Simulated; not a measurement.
**HfO2: Nb on a Hf site**

Computed with a plane-wave PAW code (scalar-relativistic, PAW set soft_2): PBE, collinear spin where a state has unpaired electrons to hold, 420 eV cutoff, k-mesh 2×2×2 shifted by half a step.

The relaxed host crystal (Kohn–Sham gap 4.04 eV over the whole zone):

```
Hf O
1.0
     5.16092    0.00000   -0.00534
     0.00000    5.21212    0.00000
    -0.89310    0.00000    5.27690
Hf O
4 8
Direct
  0.27573 0.45706 0.70837
  0.72427 0.95706 0.79163
  0.72427 0.54294 0.29163
  0.27573 0.04294 0.20837
  0.44918 0.74279 0.97665
  0.55082 0.24279 0.52335
  0.55082 0.25721 0.02335
  0.44918 0.75721 0.47665
  0.06712 0.32865 0.34842
  0.93288 0.82865 0.15158
  0.93288 0.67135 0.65158
  0.06712 0.17135 0.84842
```

Supercell of 24 atoms, rows of the matrix [[1,0,1],[-1,1,0],[-1,-1,0]] times the cell vectors; Nb on a Hf site at (0.276, 0.457, 0.708) in fractions of the cell above. Atoms are relaxed at the host's cell; charged cells sit in a uniform background. The cell loses 1 of its 8 Hf, so this is a heavily doped crystal.

Q: How does the lattice relax around the defect, and where do the electrons go?

A: Distances from the Nb atom (Å), by shell of the perfect crystal:

```csv
shell,perfect crystal,charge +1,charge 0
2 O,2.06 (2.05 to 2.07),1.95 (1.92 to 1.98),2.03 (2.00 to 2.05)
3 O,2.16 (2.15 to 2.17),2.08,2.14 (2.08 to 2.18)
2 O,2.27,2.27 (2.23 to 2.31),2.28 (2.26 to 2.30)
```

```tsv
charge	moment of the cell (μB)	moment on Nb (μB)	gap of the cell on the mesh (eV)	carriers
+1	0.00	0.00	3.11	none in the bands
0	1.00	0.43	0.27	none in the bands
```

On this mesh the host's own supercell has a gap of 4.31 eV.

Formation energy of the neutral defect: 3.37 eV, taking atoms from and to the elements' standard states (no corrections for gases), so it belongs to those chemical potentials alone.

Caveats: semilocal functionals make gaps too small, which shifts levels too; small supercell, so energies and levels can be off by tenths of an eV; only one start was made, so other minima are possible.

Timing: 7 of the runs behind this needed 3.4 s to 4 min of wall time each (median 34 s), on 8 threads of Arm Neoverse V1. Of these: PBE single point (24 atoms), 3.4 s; PBE cell relaxation (2 runs, 12 atoms), 32 to 34 s each; PBE relaxation (2 runs, 24 atoms), 47 to 86 s each; PBE phonon run, 4 min. Launch command: `dft run input.yaml --threads 8 --pin off --max-ram 16384MiB --backend cpu --events-out ev --progress --plain --runs-dir out`. Each time covers all that its run computed. The machines were shared, and the program was a development build.
